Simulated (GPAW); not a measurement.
A run of GPAW 26.7.0:

File run.py:

```python
from ase import Atoms
from ase.filters import FrechetCellFilter
from ase.io import write
from ase.optimize import BFGS
from gpaw import GPAW, PW

atoms = Atoms(['Si', 'Si', 'Si', 'O', 'O', 'O', 'O', 'O', 'O'],
              cell=[[3.9755720963, 2.29529762, 2.6165425814],
                    [-3.9755720963, 2.29529762, 2.6165425814],
                    [0.0, -4.59059524, 2.6165425814]],
              scaled_positions=[[0.28432908, 0.5, 0.71567092],
                                [0.5, 0.71567092, 0.28432908],
                                [0.71567092, 0.28432908, 0.5],
                                [0.333518335, 0.666481665, 0.0],
                                [0.666481665, 0.0, 0.333518335],
                                [0.0, 0.333518335, 0.666481665],
                                [0.69051177, 0.5, 0.30948823],
                                [0.5, 0.30948823, 0.69051177],
                                [0.30948823, 0.69051177, 0.5]],
              pbc=True)

calc = GPAW(mode=PW(800),
            xc='PBE',
            kpts={'size': (3, 3, 3), 'gamma': True},
            occupations={'name': 'fermi-dirac', 'width': 0.05},
            nbands=43,
            convergence={'density': 1e-05, 'forces': 0.0001},
            maxiter=150,
            txt='gpaw.txt')
atoms.calc = calc
opt = BFGS(FrechetCellFilter(atoms), trajectory='relax.traj', logfile='-')
done = opt.run(fmax=0.02, steps=60)
calc.write('gs.gpw')
write('result.traj', atoms)
print('Converged:', done)
print('Cell:', atoms.cell.cellpar().round(4))
print('Volume:', round(atoms.get_volume(), 4))
print(atoms.get_scaled_positions().round(5))
```

Potentials or basis: GPAW PAW data sets (gpaw-data 1.2.1), pw.

The run is started by

```bash
$ OMP_NUM_THREADS=1 python run.py
```

Hardware: 1 thread of Arm Neoverse V1 (shared host).

Q: How long does it take, and how much memory?

A: It took 12 min on 1 thread of Arm Neoverse V1, on a shared host, peak memory 0.36 GiB. Counts: scf iterations 196, plane waves 7383, bands 43, k points 6, ion steps 18.
